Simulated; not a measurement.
Stability checks on a candidate for TiNi

It was relaxed at this level from a cell as deposited in COD.

These are results of DFT PBE, scalar-relativistic, plane waves, PAW, not measurements. The final run on the 2-atom cell used 420 eV, a Γ-centred 18×18×18 mesh, 0.10 eV smearing and collinear spin.

```cif
data_structure
_symmetry_space_group_name_H-M 'Pm-3m'
_symmetry_Int_Tables_number 221
_cell_length_a 3.0106
_cell_length_b 3.0106
_cell_length_c 3.0106
_cell_angle_alpha 90.000
_cell_angle_beta 90.000
_cell_angle_gamma 90.000
_cell_volume 27.29
loop_
_atom_site_label
_atom_site_type_symbol
_atom_site_symmetry_multiplicity
_atom_site_Wyckoff_symbol
_atom_site_fract_x
_atom_site_fract_y
_atom_site_fract_z
_atom_site_occupancy
Ti1 Ti 1 b 0.50000 0.50000 0.50000 1
Ni1 Ni 1 a 0.00000 0.00000 0.00000 1
```

Formation energies are uncorrected and refer to the elements' standard structures at the same level.

**Question.** These tests were run: energy against the elements; phonons at Γ. What do they show?

**Answer.**

```
                       test                        result
energy against the elements                 −0.36 eV/atom
               phonons at Γ  lowest optical mode 195 cm⁻¹
```

It fails none of these tests. Competing phases weren't compared here. Phonons away from Γ weren't computed.

The run for the phonons used an 18×18×18 k mesh and Fermi–Dirac smearing of 0.15 eV. Another cell of TiNi relaxed alike but without spin, in Pmma (a Materials Project cell), lies 29 meV/atom lower, so this cell isn't the stable form at this level.

Wall time of the runs, where recorded: PBE single point (2 atoms), 3 s; PBE phonon run, 69 s; PBE cell relaxation (2 runs, 2 to 4 atoms), 51 s to 3.6 min each. They ran on one thread of Arm Neoverse V2. Launch command: `dft run input.yaml --threads 1 --pin off --max-ram 2560MiB --backend cpu --events-out ev --progress --plain --runs-dir out`. Each time covers all that its run computed. The hosts were shared, so the times are rough. The program was a development build.
